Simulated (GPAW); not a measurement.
# CdO2 (P-3m1) in GPAW: equation of state

How stiff is CdO2 in PBEsol, and what volume does it want? The cell is scaled to several volumes.

All numbers are computed with GPAW 26.7.0; they aren't measurements. Logs are shortened: lines on timing, memory, paths and dates and some standing lists are left out, and cuts for length are marked. The log counts tension as positive stress, the text compression.

### Step 1. The structure

It takes space group P-3m1 (No. 164, trigonal). The conventional cell has a = 3.476 Å, b = 3.476 Å, c = 4.148 Å, α = 90.00°, β = 90.00°, γ = 120.00°. Cd (site symmetry -3m) is surrounded by 6 O at 2.25 Å. O (site symmetry 3m) has 3 Cd at 2.25 Å as nearest neighbours.

The cell comes from a database or a generator and needn't be the stable form of this composition.

### Step 2. Equation of state, PBEsol

run.py

```python
from ase import Atoms
from ase.eos import EquationOfState
from ase.io import Trajectory
from ase.units import GPa
from gpaw import GPAW, PW, setup_paths

setup_paths.insert(0, '.')

atoms = Atoms(['Cd', 'O', 'O'],
              cell=[[3.4762295762, 0.0, 0.0],
                    [-1.7381147881, 3.0105031223, 0.0],
                    [0.0, 0.0, 4.148076]],
              scaled_positions=[[0.0, 0.0, 0.0],
                                [0.3333333333, 0.6666666667, 0.244219],
                                [0.6666666667, 0.3333333333, 0.755781]],
              pbc=True)

traj = Trajectory('eos.traj', 'w')
volumes, energies = [], []
for x in [0.94, 0.96, 0.98, 1.0, 1.02, 1.04, 1.06]:
    a = atoms.copy()
    a.set_cell(atoms.cell * x**(1 / 3), scale_atoms=True)
    calc = GPAW(mode=PW(800),
                xc='PBEsol',
                kpts={'size': (9, 9, 7), 'gamma': True},
                occupations={'name': 'fermi-dirac', 'width': 0.05},
                nbands=22,
                convergence={'density': 1e-05, 'energy': 1e-05},
                maxiter=150,
                txt=f'eos-{x:.2f}.txt')
    a.calc = calc
    energies.append(a.get_potential_energy(force_consistent=True))
    volumes.append(a.get_volume())
    p = -a.get_stress()[:3].mean() / GPa
    calc.write(f'eos-{x:.2f}.gpw')
    traj.write(a)
    print(f'{x:.2f} {volumes[-1]:10.4f} A^3 {energies[-1]:14.6f} eV {p:9.3f} GPa', flush=True)

v0, e0, B = EquationOfState(volumes, energies, eos='birchmurnaghan').fit()
print(f'V0 = {v0:.4f} A^3, E0 = {e0:.6f} eV, B0 = {B / GPa:.2f} GPa')
```

Potentials or basis: PAW data sets generated in the run's folder for this functional, pw.

Run with:

```sh
> gpaw-setup -f PBEsol Cd O
> OMP_NUM_THREADS=1 python run.py
```

Log:

```text
__  _  _
 | _ |_)|_||  |
 |__||  | ||/\| - 26.7.0

Input parameters:
  mode=PW(ecut=800.0),
  convergence={'density': 1e-05, 'energy': 1e-05},
  kpts=MonkhorstPack(size=(9, 9, 7), gamma=True),
  maxiter=150,
  nbands=22,
  occupations=Occupations(name='fermi-dirac', width=0.05),
  xc=XC(name='PBEsol')

Diagonalizing LCAO Hamiltonian
Converting LCAO to pw mode

            O

         O

       Cd

Atoms  # Å, Bohr magnetons
|   | symbol |         x |        y |        z |    initial magnetic moments |
|---|--------|-----------|----------|----------|-----------------------------|
| 0 |     Cd |  0.000000 | 0.000000 | 0.000000 | ( 0.0000,  0.0000,  0.0000) |
| 1 |      O | -0.000000 | 1.979877 | 0.999348 | ( 0.0000,  0.0000,  0.0000) |
| 2 |      O |  1.714624 | 0.989939 | 3.092666 | ( 0.0000,  0.0000,  0.0000) |

Unit cell  # Å
| periodic |         x |        y |        z |  lengths |     angles |
|----------|-----------|----------|----------|----------|------------|
|      yes |  3.429248 | 0.000000 | 0.000000 | 3.429248 |  90.000000 |
|      yes | -1.714624 | 2.969816 | 0.000000 | 3.429248 |  90.000000 |
|      yes |  0.000000 | 0.000000 | 4.092014 | 4.092014 | 120.000000 |

Number of symmetries: 12
Symmetry operations  # r_c * U_cc + t_c -> r_c
|    | kind |            matrix            |
|----|------|------------------------------|
|  0 |  σ   |  1, 1, 0,  0,-1, 0,  0, 0, 1 |
|  1 |  S6  |  1, 1, 0, -1, 0, 0,  0, 0,-1 |
|  2 |  E   |  1, 0, 0,  0, 1, 0,  0, 0, 1 |
|  3 |  C2  |  1, 0, 0, -1,-1, 0,  0, 0,-1 |
|  4 |  C2  |  0, 1, 0,  1, 0, 0,  0, 0,-1 |
|  5 |  C3  |  0, 1, 0, -1,-1, 0,  0, 0, 1 |
|  6 |  S6  |  0,-1, 0,  1, 1, 0,  0, 0,-1 |
|  7 |  σ   |  0,-1, 0, -1, 0, 0,  0, 0, 1 |
|  8 |  σ   | -1, 0, 0,  1, 1, 0,  0, 0, 1 |
|  9 |  i   | -1, 0, 0,  0,-1, 0,  0, 0,-1 |
| 10 |  C3  | -1,-1, 0,  1, 0, 0,  0, 0, 1 |
| 11 |  C2  | -1,-1, 0,  0, 1, 0,  0, 0,-1 |

BZ-sampling:
  Number of BZ points: 567
  Number of IBZ points: 69

  Monkhorst-Pack size: [9, 9, 7]
  Monkhorst-Pack shift: [0, 0, 0]

K-points  # in reciprocal-cell coordinates
|     |                                coordinates |     weight |
|-----|--------------------------------------------|------------|
|   0 | (  0.00000000,   0.00000000,   0.00000000) | 0.00176367 |
|   1 | (  0.00000000,   0.00000000,   0.14285714) | 0.00352734 |
|   2 | (  0.00000000,   0.00000000,   0.28571429) | 0.00352734 |
|   3 | (  0.00000000,   0.00000000,   0.42857143) | 0.00352734 |
|   4 | (  0.11111111,   0.00000000,  -0.42857143) | 0.01058201 |
|   5 | (  0.11111111,   0.00000000,  -0.28571429) | 0.01058201 |
|   6 | (  0.11111111,   0.00000000,  -0.14285714) | 0.01058201 |
|   7 | (  0.11111111,   0.00000000,   0.00000000) | 0.01058201 |
|   8 | (  0.11111111,   0.00000000,   0.14285714) | 0.01058201 |
|   9 | (  0.11111111,   0.00000000,   0.28571429) | 0.01058201 |
| ... |                                            |            |
|  68 | (  0.44444444,   0.44444444,   0.42857143) | 0.02116402 |

Plane wave coefficients: 2169
Cutoff: 800.0 eV

Spin-components: 1 (collinear spins)
Bands:           22
Projectors:      16
Spin-degeneracy: 2
Datatype:        complex128

Parallelization:
  kpt:    1
  domain: 1
  band:   1

Density:
  Valence electrons: 24.0
  Components: 1
  Grid points: [24 24 27]
  Charge: 0.0  # |e|

Potential:
  Grid points: [24 24 27]

species:
  Cd:
    name:    Cadmium
    Z:       48.0
    valence: 12
    core:    36
    charge:  0.0  # [|e|]
    compensation charges:
      type: gauss
      rc: 0.38  # [Å]
      lmax: 2
    cutoffs:
      filter: 2.12  # [Å]
      core: 2.62  # [Å]
    projectors
    | kind |    occ | energy [eV] | rcut [Å] |
    |------|--------|-------------|----------|
    |   5s |  2.000 |      -5.696 |    1.191 |
    |   5p |  0.000 |      -1.145 |    1.228 |
    |   4d | 10.000 |     -11.735 |    1.164 |
    |    s |        |      21.516 |    1.191 |
    |    p |        |      26.066 |    1.228 |
    |    d |        |      15.476 |    1.164 |

    Using partial waves for Cd as LCAO basis

  O:
    name:    Oxygen
    Z:       8.0
    valence: 6
    core:    2
    charge:  0.0  # [|e|]
    compensation charges:
      type: gauss
      rc: 0.21  # [Å]
      lmax: 2
    cutoffs:
      filter: 1.17  # [Å]
      core: 0.83  # [Å]
    projectors
    | kind |    occ | energy [eV] | rcut [Å] |
    |------|--------|-------------|----------|
    |   2s |  2.000 |     -23.808 |    0.688 |
    |   2p |  4.000 |      -8.972 |    0.598 |
    |    s |        |       3.404 |    0.688 |
    |    p |        |      18.239 |    0.598 |
    |    d |        |       0.000 |    0.619 |

    Using partial waves for O as LCAO basis

Reference energy: -156170.244223  # eV

eigensolver:
  PPCG
  Converge bands: occupied
  niter=2

density mixing:
  MSR1-Mixer
  Pratt-step length: 0.05
  Maximum mixing coefficient: 0.75
  Old densities: 10
  SVD Regularization: 0.005
  Good broyden scale: 1.0
  Trust region scale: 1.0
  Backstep threshold: 4.0
  History deletion threshold: 6.0
  Fourier metric: weight=20.0, sigma=0.015

occupation numbers:
  Fermi-Dirac:
    width: 0.0500  # eV

poisson solver:
  ecut: 6400.0  # eV

xc functional:
  name: PBEsol with 2 nearest neighbor stencil

convergence criteria:
- Maximum integral of absolute [dens]ity change: 1e-05 electrons / valence electron
- Maximum [total energy] change in last 3 cyles: 1e-05 eV / valence electron
- Maximum integral of absolute [eigenst]ate change: 4e-08 eV^2 / valence electron
maximum number of iterations: 150

SCF iterations
|iter     | |      energy | eigst |  dens |
|---------|-|-------------|-------|-------|
|iter:   1| |  -13.929157 | -0.36 |       |
|iter:   2| |  -13.204033 | -2.09 | -0.96 |
|iter:   3| |  -12.126423 | -1.56 | -1.05 |
|iter:   4| |  -12.081032 | -3.20 | -1.48 |
|iter:   5| |  -12.069807 | -3.39 | -1.68 |
|iter:   6| |  -12.069399 | -4.41 | -2.40 |
|iter:   7| |  -12.069425 | -5.92 | -3.08 |
|iter:   8| |  -12.069430c| -6.96 | -3.58 |
|iter:   9| |  -12.069431c| -7.92c| -4.22 |
|iter:  10| |  -12.069431c| -8.23c| -4.92 |
|iter:  11| |  -12.069431c| -8.86c| -5.38c|

Converged in 11 steps
Energy contributions relative to reference atoms: (reference = -156170.244223)

Energy contributions:
  Kinetic:          13.924116
  Coulomb:         -14.093716
  Zero:              0.461140
  External:          0.000000
  Xc:              -12.342293
  Entropy:          -0.037354
  Spinorbit:         0.000000
  ----------------------------
  Free energy:     -12.088108
  Extrapolated:    -12.069431

dipole moment: (-5.651141, -9.788063, -13.486659)  # |e|*Ang

Fermi level: 2.649
Eigenvalues  # (at kpt = [0.000, 0.000, 0.000])
| band index |      eig [eV] | occ [0-2] |
|------------|---------------|-----------|
|          0 |       -14.684 |     2.000 |
|        ... |               |           |
|          5 |        -3.689 |     2.000 |
|          6 |        -3.689 |     2.000 |
|          7 |         0.387 |     2.000 |
|          8 |         1.580 |     2.000 |
|          9 |         1.580 |     2.000 |
|         10 |         2.612 |     1.351 |
[... 9 lines left out ...]
|         20 |        22.548 |     0.000 |
|         21 |        22.548 |     0.000 |

No gap
No difference between direct/indirect transitions

Stress tensor  # eV/Ang^3
|        x |         y |         z |
|----------|-----------|-----------|
| 0.054472 | -0.000000 |  0.000000 |
| 0.000000 |  0.054472 | -0.000000 |
| 0.000000 | -0.000000 |  0.049915 |

# Writing to eos-0.96.gpw (mode='')
```

eos-0.94.txt:

```text
SCF iterations
|iter     | |      energy | eigst |  dens |
|---------|-|-------------|-------|-------|
|iter:   1| |  -14.008335 | -0.35 |       |
|iter:   2| |  -13.272579 | -2.09 | -0.96 |
|iter:   3| |  -12.165635 | -1.55 | -1.05 |
|iter:   4| |  -12.122041 | -3.22 | -1.49 |
|iter:   5| |  -12.111078 | -3.41 | -1.69 |
[... 34 lines left out ...]
|          9 |         1.769 |     2.000 |
|         10 |         2.860 |     1.310 |
[... 9 lines left out ...]
|         20 |        22.973 |     0.000 |
|         21 |        22.973 |     0.000 |

No gap
No difference between direct/indirect transitions

Stress tensor  # eV/Ang^3
|        x |         y |         z |
|----------|-----------|-----------|
| 0.041896 |  0.000000 |  0.000000 |
| 0.000000 |  0.041896 | -0.000000 |
| 0.000000 | -0.000000 |  0.043579 |

# Writing to eos-0.94.gpw (mode='')
```

Run time: 6.3 min. Hardware: 1 thread of Arm Neoverse V2, shared host; peak memory 0.38 GiB.

Results:

- Equilibrium volume: 12.75 Å³/atom (rough: see the caveat)
- Bulk modulus at fixed shape and positions: 122 GPa (rough)

Energy against volume, from the lowest point:
```csv
volume (Å³/atom),energy (meV/atom)
13.602,0.00
13.891,13.58
14.181,30.02
14.470,48.92
14.760,69.94
15.049,92.77
15.338,117.19
```

Caveat: the minimum lies near or beyond the end of the volumes run; the cell was scaled at fixed shape and fractional positions, which overstates the stiffness of a crystal with free parameters, most of all of layers and chains.
